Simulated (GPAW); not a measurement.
Set up this calculation in GPAW 26.7.0, as an ASE script.

| Item | Value |
| --- | --- |
| Task | optical spectrum |
| Functional | PBE |
| Potentials or basis | GPAW PAW data sets (gpaw-data 1.2.1) |
| Cutoff | 400 eV |
| Basis | pw |
| k mesh | 6 × 6 × 6 |
| Occupations | fermi-dirac, width 0.05 eV |
| Spin | no spin polarisation |
| Eta | 0.1 eV |
| Response ecut | 50 eV |
| Scissors | 0 eV |
| Kernel | RPA |
| Maxiter | 150 |
| Response k mesh | 14 × 14 × 14 |
| Domega0 | 0.05 eV |
| Omega2 | 10 eV |
| Response bands | 52 |
| Directions | ["x"] |
| Intraband | yes |

Sn2Ir:

```
Ir Sn
1.0
     0.00000    3.23115    3.23115
     3.23115    0.00000    3.23115
     3.23115    3.23115    0.00000
Ir Sn
1 2
Direct
  0.00000 0.00000 0.00000
  0.75000 0.75000 0.75000
  0.25000 0.25000 0.25000
```

One way to write it, as run:

run.py

```python
from ase import Atoms
from ase.dft.bandgap import bandgap
from ase.io import write
from gpaw import GPAW, PW
from gpaw.response.df import DielectricFunction

atoms = Atoms(['Ir', 'Sn', 'Sn'],
              cell=[[0.0, 3.2311530343, 3.2311530343],
                    [3.2311530343, 0.0, 3.2311530343],
                    [3.2311530343, 3.2311530343, 0.0]],
              scaled_positions=[[0.0, 0.0, 0.0],
                                [0.75, 0.75, 0.75],
                                [0.25, 0.25, 0.25]],
              pbc=True)

calc = GPAW(mode=PW(400),
            xc='PBE',
            kpts={'size': (6, 6, 6), 'gamma': True},
            occupations={'name': 'fermi-dirac', 'width': 0.05},
            nbands=36,
            convergence={'density': 1e-06},
            maxiter=150,
            txt='gpaw.txt')
atoms.calc = calc
energy = atoms.get_potential_energy()
calc.write('gs.gpw')
write('result.traj', atoms)
print(f'Energy: {energy:.6f} eV')
print('Fermi level:', round(calc.get_fermi_level(), 4), 'eV')
print(f'Gap: {bandgap(calc)[0]:.4f} eV, direct: {bandgap(calc, direct=True)[0]:.4f} eV')

dense = calc.fixed_density(kpts={'size': (14, 14, 14), 'gamma': True},
                           nbands=58, convergence={'bands': 52, 'eigenstates': 1e-7},
                           update_fermi_level=True, txt='dense.txt')
dense.write('dense.gpw', mode='all')

df = DielectricFunction('dense.gpw', frequencies={'type': 'nonlinear', 'domega0': 0.05, 'omega2': 10},
                        eta=0.1, ecut=50, nbands=52, rate='eta', txt='df.txt')
for direction in ['x']:
    df.get_dielectric_function(xc='RPA', direction=direction, filename=f'df_{direction}.csv')
```

Potentials or basis: GPAW PAW data sets (gpaw-data 1.2.1), pw.

Run with:

```sh
$ OMP_NUM_THREADS=1 python run.py
```

Results of the run:

| Property | Result |
| --- | --- |
| Band gap on the k mesh | none (metal or under the smearing width) |

Caveat: the intraband term hangs on this k mesh; the long-wavelength limit can be off by several per cent where d states take part; independent-particle spectra lack excitons.

It took 3.9 min on 1 thread of Arm Neoverse V2 (shared host), peak memory 0.52 GiB.
